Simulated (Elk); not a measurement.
Write the native input for Elk 11.2.3 (patched build) that does the following.

- Task: single point
- Functional: PBEsol
- Potentials or basis: APW+lo converged
- rgkmax: 10
- k mesh: 6 × 6 × 4
- Occupations: fermi-dirac, width 0.05 eV
- Spin: no spin polarisation
- tasks: [0]
- Muffin-tin radii: Sb 2.58 bohr
- gmaxvr: 20
- lmaxapw: 10
- lmaxo: 10
- nrmtscf: 1.5
- nxlo: 2
- lorbcnd: yes
- nempty: 8
- epspot: 1e-06
- epsengy: 1e-05
- maxscl: 120
- tforce: yes

Crystal: Sb.

```xyz
4
Lattice="4.5277 0.0000 0.0000 0.0000 4.4211 0.0000 -1.3205 0.0000 6.3643" Properties=species:S:1:pos:R:3 pbc="T T T"
Sb    0.6296    1.0916    4.3855
Sb    3.2453    3.3105    4.8404
Sb    0.0370    1.1169    1.4953
Sb    2.5279    3.3210    1.9708
```

This isn't the form of Sb at room conditions, which is rhombohedral.

The cell isn't the ideal one: atoms moved at random, drawn with an rms of 0.05 Å.

The input as run:

elk.in

```
tasks
  0

xctype
  22

rgkmax
  10.0

gmaxvr
  20.0

lmaxapw
  10

lmaxo
  10

nrmtscf
  1.5

nxlo
  2

lorbcnd
  .true.

nempty
  8

epspot
  1e-06

epsengy
  1e-05

maxscl
  120

stype
  3

swidth
  0.001837466

tforce
  .true.

sppath
  './'

avec
  8.55611297447 0.00000000000 0.00000000000
  0.00000000000 8.35466816958 0.00000000000
  -2.49541925236 0.00000000000 12.02687468181

atoms
  1
  'Sb.in'
  4
  0.3400300000 0.2468980000 0.6890660000   0.000 0.000 0.000
  0.9385740000 0.7487980000 0.7605490000   0.000 0.000 0.000
  0.0766930000 0.2526260000 0.2349570000   0.000 0.000 0.000
  0.6486240000 0.7511720000 0.3096560000   0.000 0.000 0.000

ngridk
  6 6 4
```

Sb.in

```
 'Sb'                                       : spsymb
 'antimony'                                 : spname
  -51.0000                                  : spzn
   221954.9021                              : spmass
  0.280056E-06    2.5800    44.3358    600    : rminsp, rmt, rmaxsp, nrmt
  17                                        : nstsp
   1   0   1   2.00000  T                   : nsp, lsp, ksp, occsp, spcore
   2   0   1   2.00000  T
   2   1   1   2.00000  T
   2   1   2   4.00000  T
   3   0   1   2.00000  T
   3   1   1   2.00000  T
   3   1   2   4.00000  T
   3   2   2   4.00000  T
   3   2   3   6.00000  T
   4   0   1   2.00000  T
   4   1   1   2.00000  T
   4   1   2   4.00000  T
   4   2   2   4.00000  F
   4   2   3   6.00000  F
   5   0   1   2.00000  F
   5   1   1   1.00000  F
   5   1   2   2.00000  F
   1                                        : apword
    0.1500   0  F                           : apwe0, apwdm, apwve
   0                                        : nlx
   5                                        : nlorb
   0   2                                    : lorbl, lorbord
    0.1500   0  F                           : lorbe0, lorbdm, lorbve
    0.1500   1  F
   1   2                                    : lorbl, lorbord
    0.1500   0  F                           : lorbe0, lorbdm, lorbve
    0.1500   1  F
   2   2                                    : lorbl, lorbord
    0.1500   0  F                           : lorbe0, lorbdm, lorbve
    0.1500   1  F
   2   2                                    : lorbl, lorbord
    0.1500   0  F                           : lorbe0, lorbdm, lorbve
   -1.2137   0  T
   0   2                                    : lorbl, lorbord
    0.1500   0  F                           : lorbe0, lorbdm, lorbve
   -0.4804   0  T
```

Potentials or basis: APW+lo converged.

Launch:

```sh
$ OMP_NUM_THREADS=4 elk
```

It gave:

```
Largest force                        : 0.324 eV/Å
Band gap on the k mesh               : none (metal or under the smearing width)
Density of states at the Fermi level : 1.29 states/eV per cell
```

Caveat: forces at this basis size can be off by some per cent; some core charge leaks from the spheres.

Run time: 38 min on 4 threads of Arm Neoverse V1 (shared host), peak memory 1.1 GiB.
